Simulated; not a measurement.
# BAs: response to strain

Aim: deform BAs (equal xy, yz and zx engineering shear strains of +2 %) and compute stress, forces and field gradients with LAPW, PAW and all-electron datasets made for the crystal.

Computed with an electronic-structure code (DFT LDA, scalar-relativistic, unless a step's input says otherwise).

## Step 1: The structure to begin with

It takes space group F-43m (No. 216, cubic). Conventional cell: a = 4.777 Å, b = 4.777 Å, c = 4.777 Å, α = 90.00°, β = 90.00°, γ = 90.00°. Around B (site symmetry -43m) lie 4 As at 2.07 Å. As (site symmetry -43m) has 4 B at 2.07 Å as nearest neighbours.

Structure file:

```cif
data_structure
_symmetry_space_group_name_H-M 'F-43m'
_symmetry_Int_Tables_number 216
_cell_length_a 4.7770
_cell_length_b 4.7770
_cell_length_c 4.7770
_cell_angle_alpha 90.000
_cell_angle_beta 90.000
_cell_angle_gamma 90.000
_cell_volume 109.01
loop_
_atom_site_label
_atom_site_type_symbol
_atom_site_symmetry_multiplicity
_atom_site_Wyckoff_symbol
_atom_site_fract_x
_atom_site_fract_y
_atom_site_fract_z
_atom_site_occupancy
B1 B 4 a 0.00000 0.00000 0.00000 1
As1 As 4 c 0.25000 0.25000 0.25000 1
```

The file gives the conventional cell by its symmetry; the runs use the cell typed in the input.

Atoms are numbered in the order of the input: B1, As2.

## Step 2: The deformed structure

Space group F-43m before, R3m after.

## Step 3: All-electron LAPW

The input, input.yaml:

```yaml
crystal:
  lattice:
    - [0.04777, 2.412385, 2.412385]
    - [2.412385, 0.04777, 2.412385]
    - [2.412385, 2.412385, 0.04777]
  atoms:
    - { symbol: B, position: [0.0, 0.0, 0.0] }
    - { symbol: As, position: [0.75, 0.75, 0.75] }
kpoints:
  mp_grid: { grid: [13, 13, 13] }
  band_path:
    path:
      - [0.0, 0.0, 0.0]
      - [-0.5, -0.5, -0.5]
      - [-0.5, -0.2451701269, -0.7548298731]
      - [-0.2451701269, 0.2451701269, -0.5]
      - [0.0, 0.0, -0.5]
      - [0.0, 0.0, 0.0]
      - [0.0, 0.3725850634, -0.3725850634]
      - [-0.3725850634, 0.0, -0.6274149366]
      - [-0.5, 0.0, -0.5]
    npoints: 5
scf:
  occupations: { method: fermi_dirac, width: 0.05 }
hamiltonian:
  xc: lda
  pseudopotentials: { kind: all_electron, lapw: { basis_error: 0.0005 } }
output:
  forces: true
  stress: true
  eigenvalues: true
```

The run is started by

```sh
dft run input.yaml --threads 1 --pin off --max-ram 3072MiB --backend cpu --events-out ev --progress --plain --runs-dir out
```

## Step 4: Frozen-core PAW

The input, input.yaml:

```yaml
crystal:
  lattice:
    - [0.04777, 2.412385, 2.412385]
    - [2.412385, 0.04777, 2.412385]
    - [2.412385, 2.412385, 0.04777]
  atoms:
    - { symbol: B, position: [0.0, 0.0, 0.0] }
    - { symbol: As, position: [0.75, 0.75, 0.75] }
kpoints:
  mp_grid: { grid: [13, 13, 13] }
scf:
  occupations: { method: fermi_dirac, width: 0.05 }
hamiltonian:
  xc: lda
  pseudopotentials: { kind: paw }
output:
  forces: true
  stress: true
  eigenvalues: true
  efg: { contact_densities: true }
  write_density: true
  write_potential: true
  elf: true
  volumetric_format: npy
```

## Step 5: All-electron PAW on datasets made for the crystal

Changes to input.yaml since step 4:

```diff
@@ -14,3 +14,3 @@
   xc: lda
-  pseudopotentials: { kind: paw }
+  pseudopotentials: { kind: all_electron, datasets: crystal }
 output:
@@ -20,5 +20 @@
   efg: { contact_densities: true }
-  write_density: true
-  write_potential: true
-  elf: true
-  volumetric_format: npy
```

(Steps that only read results are left out.)

**Question.** What will these runs give? Wanted: pressure; largest shear or deviatoric stress.

**Answer**, as computed:

| quantity | value |
| --- | --- |
| pressure | LAPW -3.70, PAW -3.71, crystal datasets -3.70 GPa |
| largest shear or deviatoric stress (LAPW) | 3.16 GPa |

**Reading.** The largest part of the stress beyond the pressure is 3.16 GPa in size; the atoms are carried along and not relaxed. No run of the undeformed cell stands beside it, so the pressure holds what the given cell had before the change. PAW: stress within 0.01 GPa of LAPW, forces within 1 meV/Å. Crystal datasets: stress within 0.01 GPa of LAPW, forces within 1 meV/Å.

Timing: 3 timed runs behind this (inputs of 2 atoms) took 5.6 to 31 s of wall time each, on one thread of Intel Xeon 6975P-C (Granite Rapids). The hosts were shared with other jobs. The program was a development build.
